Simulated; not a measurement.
# NbB2 (P6/mmm): convergence with wavefunction cutoff

Aim: find how far wavefunction cutoff must go before the results for NbB2 settle, at r2SCAN. This setting moves, with any that are tied to it; all else stays.

Program: an electronic-structure code. These are calculated values, not measurements. Logs are shortened: lines on timing, memory, paths and dates and some standing lists are left out, and cuts for length are marked.

### Step 1. The structure

Symmetry: P6/mmm, No. 191, hexagonal system. The conventional cell has a = 3.086 Å, b = 3.086 Å, c = 3.306 Å, α = 90.00°, β = 90.00°, γ = 120.00°. Nb (site symmetry 6/mmm) is surrounded by 12 B at 2.43 Å. B (site symmetry -6m2) is surrounded by 3 B at 1.78 Å.

### Step 2. With wavefunction cutoff 400 eV

File input.yaml:

```yaml
crystal:
  lattice:
    - [3.086, 0.0, 0.0]
    - [-1.543, 2.6725543961, 0.0]
    - [0.0, 0.0, 3.306]
  atoms:
    - { symbol: Nb, position: [0.0, 0.0, 0.0] }
    - { symbol: B, position: [0.6666666667, 0.3333333333, 0.5] }
    - { symbol: B, position: [0.3333333333, 0.6666666667, 0.5] }
hamiltonian:
  xc: r2scan
  pseudopotentials: { kind: nc, source: spms }
kpoints:
  mp_grid: { grid: [8, 8, 7] }
scf:
  occupations: { method: gaussian, width: 0.1 }
output:
  forces: true
  stress: true
  eigenvalues: true
basis:
  ecutwfc: "400 eV"
```

Potentials or basis: SPMS NC.

The run is started by

```sh
dft run input.yaml --threads 2 --pin off --max-ram 5632MiB --backend cpu --events-out ev --progress --plain --runs-dir out
```

Wall time 2.8 s (2 threads of Intel Xeon at 2.50GHz (Skylake/Cascade Lake), shared host); peak memory 0.3 GiB.

Results:

```yaml
Free_energy: -1886.1528 eV
Pressure: 7.7 GPa
Band_gap_on_the_k_mesh: none (metal or under the smearing width)
```

### Step 3. With wavefunction cutoff 500 eV

input.yaml, as its differences from that of step 2:

```diff
@@ -21,2 +21,2 @@
 basis:
-  ecutwfc: "400 eV"
+  ecutwfc: "500 eV"
```

Potentials or basis: SPMS NC.

The run is started by

```sh
dft run input.yaml --threads 2 --pin off --max-ram 5632MiB --backend cpu --events-out ev --progress --plain --runs-dir out
```

Wall time 3.6 s (2 threads of Intel Xeon at 2.50GHz (Skylake/Cascade Lake), shared host); peak memory 0.31 GiB.

Results:

```
Free energy            : -1887.6549 eV
Pressure               : 3.6 GPa
Band gap on the k mesh : none (metal or under the smearing width)
```

### Step 4. With wavefunction cutoff 600 eV

input.yaml, as its differences from that of step 3:

```diff
@@ -21,2 +21,2 @@
 basis:
-  ecutwfc: "500 eV"
+  ecutwfc: "600 eV"
```

The run is started by

```sh
dft run input.yaml --threads 2 --pin off --max-ram 5632MiB --backend cpu --events-out ev --progress --plain --runs-dir out
```

Wall time 4.6 s (2 threads of Intel Xeon at 2.50GHz (Skylake/Cascade Lake), shared host); peak memory 0.33 GiB.

What came out:

```
Free energy            : -1888.1015 eV
Pressure               : 4.4 GPa
Band gap on the k mesh : none (metal or under the smearing width)
```

### Step 5. With wavefunction cutoff 700 eV

input.yaml, as its differences from that of step 4:

```diff
@@ -21,2 +21,2 @@
 basis:
-  ecutwfc: "600 eV"
+  ecutwfc: "700 eV"
```

The run is started by

```sh
dft run input.yaml --threads 2 --pin off --max-ram 5632MiB --backend cpu --events-out ev --progress --plain --runs-dir out
```

It took 5.7 s on 2 threads of Intel Xeon at 2.50GHz (Skylake/Cascade Lake), shared host; peak memory 0.35 GiB.

Results:

| Quantity | Value |
| --- | --- |
| Free energy | -1888.2275 eV |
| Pressure | 4.1 GPa |
| Band gap on the k mesh | none (metal or under the smearing width) |

### Step 6. With wavefunction cutoff 850 eV

input.yaml, as its differences from that of step 5:

```diff
@@ -21,2 +21,2 @@
 basis:
-  ecutwfc: "700 eV"
+  ecutwfc: "850 eV"
```

Potentials or basis: SPMS NC.

The run is started by

```sh
dft run input.yaml --threads 2 --pin off --max-ram 5632MiB --backend cpu --events-out ev --progress --plain --runs-dir out
```

Wall time 7.2 s (2 threads of Intel Xeon at 2.50GHz (Skylake/Cascade Lake), shared host); peak memory 0.39 GiB.

It converged, with:

```
Free energy            : -1888.2560 eV
Pressure               : 4.0 GPa
Band gap on the k mesh : none (metal or under the smearing width)
```

### Step 7. With wavefunction cutoff 1000 eV

input.yaml, as its differences from that of step 6:

```diff
@@ -21,2 +21,2 @@
 basis:
-  ecutwfc: "850 eV"
+  ecutwfc: "1000 eV"
```

The run is started by

```sh
dft run input.yaml --threads 2 --pin off --max-ram 5632MiB --backend cpu --events-out ev --progress --plain --runs-dir out
```

It took 10 s on 2 threads of Intel Xeon at 2.50GHz (Skylake/Cascade Lake), shared host; peak memory 0.44 GiB.

The run converged. Its results:

| Item | Value |
| --- | --- |
| Free energy | -1888.2587 eV |
| Pressure | 4.0 GPa |
| Band gap on the k mesh | none (metal or under the smearing width) |

### Step 8. With wavefunction cutoff 1200 eV

input.yaml, as its differences from that of step 7:

```diff
@@ -21,2 +21,2 @@
 basis:
-  ecutwfc: "1000 eV"
+  ecutwfc: "1200 eV"
```

The run is started by

```sh
dft run input.yaml --threads 2 --pin off --max-ram 5632MiB --backend cpu --events-out ev --progress --plain --runs-dir out
```

It took 12 s on 2 threads of Intel Xeon at 2.50GHz (Skylake/Cascade Lake), shared host; peak memory 0.5 GiB.

The run converged. Its results:

```yaml
Free_energy: -1888.2592 eV
Pressure: 4.0 GPa
Band_gap_on_the_k_mesh: none (metal or under the smearing width)
```

### Step 9. With wavefunction cutoff 1400 eV

input.yaml, as its differences from that of step 8:

```diff
@@ -21,2 +21,2 @@
 basis:
-  ecutwfc: "1200 eV"
+  ecutwfc: "1400 eV"
```

Potentials or basis: SPMS NC.

The run is started by

```sh
dft run input.yaml --threads 2 --pin off --max-ram 5632MiB --backend cpu --events-out ev --progress --plain --runs-dir out
```

It took 14 s on 2 threads of Intel Xeon at 2.50GHz (Skylake/Cascade Lake), shared host; peak memory 0.58 GiB.

Results (log left out):

| Item | Value |
| --- | --- |
| Free energy | -1888.2594 eV |
| Pressure | 4.0 GPa |
| Band gap on the k mesh | none (metal or under the smearing width) |

### Step 10. With wavefunction cutoff 1700 eV

input.yaml, as its differences from that of step 9:

```diff
@@ -21,2 +21,2 @@
 basis:
-  ecutwfc: "1400 eV"
+  ecutwfc: "1700 eV"
```

Potentials or basis: SPMS NC.

The run is started by

```sh
dft run input.yaml --threads 2 --pin off --max-ram 5632MiB --backend cpu --events-out ev --progress --plain --runs-dir out
```

What it wrote:

```text
Warning: hamiltonian.xc reads the kinetic-energy density τ on the library's norm-conserving files, and those of Nb, B were made for PBE. This build holds files of Nb, B that were made for r²SCAN, which a deck under this functional can read where it names no table (hamiltonian.pseudopotentials.accuracy or source), types no xc_functional and has no exact exchange, max_exx_coeff or level of output.embedding that keeps them out. To compare such runs, type hamiltonian.pseudopotentials: {kind: paw, frozen_core: stored} on both or, where PAW refuses one, {kind: nc, accuracy: standard}
Warning: RAYON_NUM_THREADS=2 ignored (pool sized by the plan → 2); use --threads N
Engine: dft, x86_64-unknown-linux-gnu
Pseudopotentials: kind: nc
Pseudopotential: Nb, nc, valence charge 13, recommended cutoff 761.918814887664 eV (normal), Nb.nc.paw
Pseudopotential: B, nc, valence charge 3, recommended cutoff 789.130201133652 eV (normal), B.nc.paw
Functional definition: r2SCAN
  parameter k0 = 0.174
  parameter k1 = 0.065
  parameter a1 = 4.9479
  exchange = r2scan_x(k0 = k0, k1 = k1, a1 = a1)
  correlation = r2scan_c
Crystal: 3 atoms, lattice volume = 27.266 Å³
Basis set: ecut = 1700 eV, 4325 PW (Γ), exchange–correlation on 180×180×180 points (64 copies of the dense FFT grid, shifted against one another)
Bands: 14, of which v1, the nominal top of the filled ones, is band 10 counted from 1 (9 counted from 0)
Symmetry: 24 space group operations
Space group: P6/mmm (ITA 191), of the structure as read, at distance tolerance 3.0e-5 Å
k-points: 40 of 448
Non-local potential: Nb, projectors of the file, l = 0: 2, l = 1: 2, l = 2: 2
Non-local potential: B, projectors of the file, l = 0: 2, l = 1: 2
Initial density: superposition of atomic densities (chi_scale 0.1, normalization cell, long waves kept (reshape's long-wave potential 0.00 eV rms))
Initial wavefunctions: pseudopotential atomic-orbital guess
Functional: x = r2scan, c = r2scan; τ floored in thin density (d = 2e-4 eV/Å³)
SCF iter   1: F=—  HF=-1890.038574 eV  |F-HF|=—  |Δ(HF+E_count)|=         —  Δρ=1.15e-1  dr2=6.64e0  dr2_τ=1.39e0  ethr=3.10e-3  ⟨swp⟩=6.2  Hψ=3747  notcnv=0
preconditioner: auto → none  [insulator: Δε(μ)=0.133 eV  Ē_g=11.008 eV  σ=0.100 eV  W_gap=0.56  n_scr=8 (ndim 8)  ℏωp=23.6 eV  f_vac=0.000  D(μ)=0.81/eV (n_scr^D=2)  ε∞_Penn≈5.6]
SCF iter   2: F=—  HF=-1888.692355 eV  |F-HF|=—  |Δ(HF+E_count)|=    1.35e0  Δρ=6.43e-2  dr2=1.84e0  dr2_τ=1.29e0  ethr=3.10e-3  ⟨swp⟩=5.0  Hψ=1856  notcnv=0  defer=16
SCF iter   3: F=—  HF=-1888.253844 eV  |F-HF|=—  |Δ(HF+E_count)|=   4.39e-1  Δρ=1.78e-2  dr2=5.80e-2  dr2_τ=1.22e-2  ethr=3.10e-3  ⟨swp⟩=4.0  Hψ=1509  notcnv=0  defer=16
SCF iter   4: F=—  HF=-1888.261486 eV  |F-HF|=—  |Δ(HF+E_count)|=   7.64e-3  Δρ=5.34e-3  dr2=1.07e-2  dr2_τ=4.19e-3  ethr=3.05e-4  ⟨swp⟩=2.4  Hψ=1048  notcnv=0  defer=16
SCF iter   5: F=—  HF=-1888.259578 eV  |F-HF|=—  |Δ(HF+E_count)|=   1.91e-3  Δρ=8.82e-4  dr2=1.43e-4  dr2_τ=2.69e-5  ethr=5.62e-5  ⟨swp⟩=2.6  Hψ=771  notcnv=0  defer=16
SCF iter   6: F=—  HF=-1888.259624 eV  |F-HF|=—  |Δ(HF+E_count)|=   4.57e-5  Δρ=1.20e-4  dr2=2.30e-6  dr2_τ=5.90e-7  ethr=7.55e-7  ⟨swp⟩=2.5  Hψ=880  notcnv=0  defer=16
SCF iter   7: F=—  HF=-1888.259650 eV  |F-HF|=—  |Δ(HF+E_count)|=   2.67e-5  Δρ=2.41e-5  dr2=6.62e-8  dr2_τ=3.15e-8  ethr=5.26e-10  ⟨swp⟩=10.3  Hψ=4001  notcnv=0
SCF iter   8: F=-1888.259650 eV  HF=-1888.259650 eV  |F-HF|=1.59e-9  |Δ(HF+E_count)|=   8.09e-8  Δρ=4.95e-6  dr2=6.37e-9  dr2_τ=2.65e-9  ethr=3.48e-10  ⟨swp⟩=3.1  Hψ=2384  notcnv=0
SCF 1 converged in 8 iterations: F = -1888.259650 eV  dr2 = 6.37e-9
SCF converged after 8 iterations
Free energy (F): -1888.259650 eV
Harris-Foulkes:  -1888.259650 eV  (|F-HF|=1.59e-9)
Internal energy: -1888.253638 eV  (E = F + TS)
E sigma→0 (E₀):  -1888.256644 eV
Entropy (-TS):   -0.006013 eV (-2.004 meV/atom)
Fermi energy:    18.879998 eV
--- Per-component energies (eV) ---
  E_band       = -28.471275
  E_kinetic    = 601.513890
  E_local      = -874.080359  (includes V_loc(G=0)·N_el)
  E_nonlocal   = 179.291172
  E_hartree    = 218.853317
  E_xc         = -454.425643
  E_vxc        = -394.096154  (∫ρ·V_xc dr)
  E_vtau       = 21.194357  (kinetic-family band-sum trace: ∫τ·v_τ [+ j·A + Jᵃ·Aᵃ] dr)
  E_ewald      = -1559.406015
  E_smearing   = -0.006013  (= −TS)
  E_closure    = -0.000000  (closes the sum)
  Σ components = -1888.259650   (vs F -1888.259650, Δ=0.00e0)
--- Forces (eV/Å), atoms counted from 1 ---
  atom   1  Nb     0.00000000    -0.00000000     0.00000000
  atom   2  B     -0.00000000     0.00000000     0.00000000
  atom   3  B      0.00000000    -0.00000000    -0.00000000
  max |Σ_I F_I| component: 3.70e-17 eV/Å
--- Stress (GPa, compression-positive) ---
        3.303431      -0.000000      -0.000000
       -0.000000       3.303431      -0.000000
       -0.000000      -0.000000       5.401362
  P = ⅓ Tr σ = 4.0027 GPa (40.027 kbar)
--- Band table (eV; the first three rows and the last of 40) ---
  k-point 0: bands = ["-38.9379", "-14.3452", "-13.8662", "-13.8662", "3.3805", "14.3175", "14.3175", "14.3578", "15.4488", "20.1862", "20.1862", "22.2340", "22.2340", "23.2426"]
  k-point 1: bands = ["-38.9331", "-14.4224", "-13.8602", "-13.8602", "3.7200", "13.1127", "14.5611", "14.5611", "16.5312", "19.1382", "19.1382", "21.5078", "21.5078", "23.2849"]
  k-point 2: bands = ["-38.9225", "-14.5914", "-13.8465", "-13.8465", "4.6099", "11.3479", "15.2794", "15.2794", "17.8284", "17.8284", "18.0447", "19.8849", "19.8849", "23.3907"]
  k-point 39: bands = ["-38.8048", "-14.4990", "-14.4755", "-14.2631", "7.3316", "8.5493", "12.1372", "13.9008", "14.4689", "21.1039", "22.8919", "23.1081", "24.2360", "24.6728"]
```

Run time: 17 s. Hardware: 2 threads of Intel Xeon at 2.50GHz (Skylake/Cascade Lake), shared host; peak memory 0.67 GiB.

What came out:

| Quantity | Value |
| --- | --- |
| Free energy | -1888.2597 eV |
| Pressure | 4.0 GPa |
| Band gap on the k mesh | none (metal or under the smearing width) |

### Step 11. The series at a glance

| wavefunction cutoff | energy less the tightest run, at zero smearing (meV/atom) | pressure (GPa) | SCF cycles | CPU time (s) | peak memory (GiB) |
| --- | --- | --- | --- | --- | --- |
| 400 eV | 702.27 | 7.66 | 8 | 3.5 | 0.3 |
| 500 eV | 201.57 | 3.62 | 8 | 4.5 | 0.31 |
| 600 eV | 52.73 | 4.39 | 8 | 5.7 | 0.33 |
| 700 eV | 10.71 | 4.14 | 8 | 7.3 | 0.35 |
| 850 eV | 1.22 | 4.01 | 8 | 9.3 | 0.39 |
| 1000 eV | 0.31 | 4.01 | 8 | 13 | 0.44 |
| 1200 eV | 0.16 | 4.00 | 8 | 15 | 0.5 |
| 1400 eV | 0.07 | 4.00 | 8 | 18 | 0.58 |
| 1700 eV | 0.00 | 4.00 | 8 | 24 | 0.67 |

Against the tightest run, the energy stays within 1 meV/atom from 1000 eV on; the pressure stays within 0.1 GPa from 850 eV on. The tightest run that finished is the yardstick and may itself not be fully converged.

Caveats: the meta-GGA runs on potentials made for a GGA; the potentials were made for another functional, which shifts forces and pressure.
